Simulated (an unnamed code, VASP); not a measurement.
**Two plane-wave programs on BN**

INCAR

```
SYSTEM = BN
PREC     = Accurate       ! precision mode
ENCUT    = 600            ! plane-wave cutoff, eV
EDIFF    = 1E-6           ! SCF threshold, eV
ISMEAR   = 0              ! smearing method
SIGMA    = 0.02           ! smearing width, eV
LREAL    = .False.        ! projectors in reciprocal space
LASPH    = .True.         ! aspherical terms in the spheres
NELM     = 80             ! most SCF steps
ALGO     = Normal         ! electronic algorithm
ISIF     = 3              ! what is computed and relaxed
LWAVE    = .False.        ! write WAVECAR
LCHARG   = .False.        ! write CHGCAR
GGA      = PE             ! functional
IBRION   = 2              ! ionic algorithm
NSW      = 100            ! ionic steps
EDIFFG   = -0.01          ! ionic threshold
```

The input KPOINTS:

```
Automatic mesh
0
Gamma
  12 12 4
  0 0 0
```

The input POSCAR:

```
BN
1.0
    2.5022255373      0.0000000000      0.0000000000
   -1.2511127686      2.1669908813      0.0000000000
    0.0000000000      0.0000000000      6.7656542400
B N
2 2
Direct
    0.0000000000      0.0000000000      0.0000000000
    0.3333333300      0.6666666700      0.5000000000
    0.3333333300      0.6666666700      0.0000000000
    0.6666666700      0.3333333300      0.5000000000
```

Input for the unnamed code:

```yaml
crystal:
  lattice:
    - [2.5022255373, 0.0, 0.0]
    - [-1.2511127686, 2.1669908813, 0.0]
    - [0.0, 0.0, 6.76565424]
  atoms:
    - { symbol: B, position: [0.0, 0.0, 0.0] }
    - { symbol: B, position: [0.33333333, 0.66666667, 0.5] }
    - { symbol: "N", position: [0.33333333, 0.66666667, 0.0] }
    - { symbol: "N", position: [0.66666667, 0.33333333, 0.5] }
basis:
  ecutwfc: 420
kpoints:
  mp_grid: { grid: [12, 12, 4] }
hamiltonian:
  xc: pbe
scf:
  occupations: { method: gaussian, width: 0.02 }
output:
  forces: true
  stress: true
  eigenvalues: true
  write_density: true
  write_potential: true
  elf: true
  volumetric_format: npy
relax:
  adjacent_minimum: "off"
  f_tol: 0.01
  max_steps: 80
  cell: { stress_tol: 0.05 }
```

Alike in both runs: task relaxation of cell and atoms; functional PBE; k mesh 12 × 12 × 4; occupations gaussian, width 0.02 eV; no spin polarisation.

|  | VASP | unnamed code |
| --- | --- | --- |
| version | VASP 6.6.1 | unnamed code |
| potentials or method | VASP PAW PBE potentials, release 64 (B, N) | scalar-relativistic, plane waves, PAW |
| plane-wave cutoff (eV) | 600 | 420 |
| valence electrons in the cell | 16 | 16 |

The unnamed code gave:

- gap on the k mesh at the Fermi level, each at its own relaxed structure (eV): 4.38
- relaxed volume (Å³/atom): 11.42
- relaxed cell length with the largest relative difference (Å): 8.361
- energy change over the relaxation (meV/atom): -11

Task: What did VASP give for the same quantities?

Result: gap on the k mesh at the Fermi level, each at its own relaxed structure (eV): 4.52; relaxed volume (Å³/atom): 10.58; relaxed cell length with the largest relative difference (Å): 7.745; energy change over the relaxation (meV/atom): -8.

One of these differences is far larger than is usual between the two programs; its cause wasn't traced.

Caveats: the volume moved by over 15 % (VASP); this functional lacks dispersion, which binds the layers, so the pressure and a relaxed spacing across them are unreliable, and here the layers came unbound. A k mesh can miss the band edges.

Cost of the runs:

- unnamed code: 34 s of wall time on 1 thread of an AMD EPYC 9R45 (Zen 5), started by `dft run input.yaml --threads 1 --pin off --max-ram 2560MiB --backend cpu --events-out ev --progress --plain --runs-dir out`.

Each time is that of a single run on a host shared with other jobs, which can slow it. The unnamed code's time covers its whole relaxation, of 24 steps. The unnamed code was a development build.
